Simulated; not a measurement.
# Fe: pressure and largest V_zz against volume scale

All results are calculated. Periodic Kohn-Sham DFT of a crystal at fixed atoms, scaled to volume_scale times the given cell; pressure positive in compression, energy less spherical unpolarised free atoms, largest_vzz the field gradient of largest size among the nuclei.

The cell before it is scaled or strained (space group P6_3/mmc, No. 194):
```
cell vectors (Å)
   2.4342     0.0000     0.0000
  -1.2171     2.1080     0.0000
   0.0000     0.0000     3.8419
atoms (fractions of the cell vectors)
Fe  0.33333  0.66667  0.25000
Fe  0.66667  0.33333  0.75000
```

Settings of every row: method all-electron PAW; functional PBE; relativity scalar; k mesh 17x17x10; filling fermi-dirac; smearing width 0.08 eV; nucleus gaussian.

Atom start moment: 0 on all atoms.

Limits: no gap: field gradients move with the k mesh; the cell comes from a prototype or a list of computed structures and needn't be the stable phase.

```csv
row,volume scale,V (Å³/atom),pressure (GPa),largest V_zz (1e21 V/m^2)
1,0.94,9.266,34.773,-0.462
2,0.9405,9.27,34.54,-0.461
3,0.96,9.463,25.903,-0.45
4,0.98,9.66,17.947,-0.438
5,0.99,9.758,14.28,-0.436
6,1,9.857,?,?
7,1.01,9.956,7.517,-0.425
8,1.02,10.054,4.4,-0.42
9,1.04,10.251,-1.348,-0.406
10,1.06,10.448,-6.505,-0.395
```

Question: what pressure and largest V_zz should row 6 give?

Worked fit of pressure. Take u = (V_r/V)^(2/3) − 1 with V_r = 9.758 Å³ an atom, which is twice the finite (Eulerian) strain; such expansions in the strain, on which the Birch-Murnaghan equation of state is built, carry the rest volume and the bulk modulus. The shown rows have u = 0.03509, 0.03479, 0.02068, 0.00675, 0, -0.0133, -0.01972, -0.03232, -0.04453. Least squares give pressure = 14.3039 + 531.549 × u + 1451.71 × u² GPa; a straight line predicts inner rows, each left out in turn, worse (root mean square 0.93 against 0.023 GPa). The rows lie off it by 0.030, -0.014, -0.014, -0.011, -0.024, 0.026, 0.014, 0.011, -0.018 (root mean square 0.019 GPa). The pressure vanishes at u = -0.0292, or V = 10.2 Å³ an atom, and there the bulk modulus at fixed shape and fractions is B = −V dP/dV = (2/3)(1 + u) dP/du = 289 GPa. Letting shape and atoms relax would as a rule lower it, by much in layered, chain or molecular crystals. The withheld row has u = -0.00671, so the fit gives 14.3039 + 531.549 × (-0.00671) + 1451.71 × (-0.00671)² = 10.803 GPa.

The calculation gave 10.807 GPa. The fit lies 0.004 GPa (0.0097 % of the column's range) below it; its largest miss of a shown row is 0.030 GPa.

Worked fit of largest V_zz. Take t = volume scale − 0.99. The shown rows have t = -0.05, -0.0495, -0.03, -0.01, 0, 0.02, 0.03, 0.05, 0.07. Their means are 0.0033889 and -0.4326 1e21 V/m^2; the sums about the means are S_tt = 0.01455 and S_ty = 0.007942, whose ratio is the slope. Least squares give largest V_zz = −0.4344 + 0.546 × t 1e21 V/m^2. The rows lie off it by 0.000, 0.000, 0.001, 0.002, -0.002, -0.002, -0.002, 0.001, 0.001. The withheld row has t = 0.01, so the fit gives −0.4344 + 0.546 × (0.01) = -0.429 1e21 V/m^2.

The calculation gave -0.43 1e21 V/m^2. The fit lies 0.001 1e21 V/m^2 (1.5 % of the column's range) above it, one unit of the last digit.

Run times: 10 timed runs behind this (inputs of 2 atoms) took 33 to 40 s of wall time each (median 34 s), on one thread of Arm Neoverse V1. Launch command: `dft run input.yaml --threads 1 --pin off --max-ram 3072MiB --backend cpu --events-out ev --progress --plain --runs-dir out`. The hosts were shared, so the times are rough. The program was a development build.
